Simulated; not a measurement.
NbIr3, DFT, LDA, all-electron LAPW, scalar-relativistic, run on 1 thread of Intel(R) Xeon(R) Platinum 8259CL CPU @ 2.50GHz (Skylake/Cascade Lake) on a shared host.

The cell comes from COD entry 1538111, which wasn't checked; take it as a given geometry. The listed cell was then made from it by scaling, straining or moving an atom.

Command: `dft run input.yaml --threads 1 --pin off --max-ram 4096MiB --backend cpu --events-out ev --progress --plain --runs-dir out`

```yaml
crystal:
  lattice:
    - [3.89, -0.0389, -0.0389]
    - [-0.0389, 3.89, -0.0389]
    - [-0.0389, -0.0389, 3.89]
  atoms:
    - { symbol: Nb, position: [0.0, 0.0, 0.0] }
    - { symbol: Ir, position: [0.0, 0.5, 0.5] }
    - { symbol: Ir, position: [0.5, 0.0, 0.5] }
    - { symbol: Ir, position: [0.5, 0.5, 0.0] }
kpoints:
  mp_grid: { grid: [9, 9, 9] }
  band_path:
    path:
      - [0.0, 0.0, 0.0]
      - [0.5, 0.0, 0.0]
      - [0.5, -0.5, 0.5]
      - [0.4804921086, -0.5195078914, 0.4804921086]
      - [0.4804921086, 0.4804921086, 0.4804921086]
      - [0.0, 0.0, 0.0]
      - [0.5, -0.5, 0.0]
    npoints: 5
scf:
  occupations: { method: fermi_dirac, width: 0.03 }
hamiltonian:
  xc: lda
  pseudopotentials: { kind: all_electron, lapw: { basis_error: 0.001 } }
output:
  forces: true
  stress: true
  eigenvalues: true
```

Problem. How large is the problem that the program sets up?

Solution. 85 irreducible k-points, 619 plane waves at Γ, 92 bands.

Problem. Estimate the wall time and the peak memory.

Solution. 3.2 min of wall time for 12 SCF iterations, with a peak of 1.3 GiB. Times on shared machines scatter by tens of per cent.
